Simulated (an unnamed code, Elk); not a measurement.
# BeSe: computed DOS

```cif
data_structure
_symmetry_space_group_name_H-M 'F-43m'
_symmetry_Int_Tables_number 216
_cell_length_a 5.0700
_cell_length_b 5.0700
_cell_length_c 5.0700
_cell_angle_alpha 90.000
_cell_angle_beta 90.000
_cell_angle_gamma 90.000
_cell_volume 130.32
loop_
_atom_site_label
_atom_site_type_symbol
_atom_site_symmetry_multiplicity
_atom_site_Wyckoff_symbol
_atom_site_fract_x
_atom_site_fract_y
_atom_site_fract_z
_atom_site_occupancy
Be1 Be 4 a 0.00000 0.00000 0.00000 1
Se1 Se 4 c 0.25000 0.25000 0.25000 1
```

The runs use the primitive cell with vectors (0.000, 2.535, 2.535), (2.535, 0.000, 2.535), (2.535, 2.535, 0.000) Å, to which the k mesh refers.

The cell comes from COD entry 9008837, which wasn't checked; take it as a given geometry. It differs from other determinations.

All numbers below come from DFT, TB-mBJ exchange potential with LDA correlation, all-electron APW+lo, Dirac cores, scalar-relativistic bands in Elk 11.2.3 with local patches.

Sampling and basis: a Γ-centred 8×8×8 k mesh, Fermi–Dirac smearing of 0.0136 eV, R·Kmax = 8 on the mean sphere radius, lmax = 10, no spin polarisation; the unnamed code's LAPW agrees with Elk's plain run of this crystal within 0.15 eV in the gap (where the two part, Elk's levels and gaps are left out).

States per eV and cell, averaged over 0.6 eV, from -5.7 to 4.0 eV, with energies (bin centres) from the valence-band top; empty bins are left out. The partial columns, the largest 4 alone, are parts inside the muffin-tin spheres by angular momentum, or the part between the spheres (interstitial), summed over atoms of an element.

```
E (eV)  total  interstitial  Se p  Be p  Be s
  -5.5   0.25          0.14  0.08  0.01  0.01
  -4.9   1.57          0.84  0.55  0.03  0.11
  -4.3   0.88          0.45  0.32  0.02  0.06
  -3.7   0.74          0.38  0.29  0.03  0.02
  -3.1   1.12          0.55  0.46  0.06  0.03
  -2.6   1.53          0.72  0.67  0.10  0.02
  -2.0   1.68          0.75  0.78  0.11  0.01
  -1.4   1.55          0.65  0.77  0.10  0.01
  -0.8   0.84          0.33  0.45  0.05  0.00
  -0.3   0.21          0.08  0.12  0.01  0.00
   3.8   0.07          0.05  0.00  0.01  0.00
```

**Question.** Which of the resolved shells contributes most in the top eV of the valence band?

**Answer.** Se p, with 54 % of all states there; Be p follows with 5 %.

Wall times with 2 atoms in the input: unnamed code, 12 s on one thread (processor not recorded). The unnamed code was a development build.
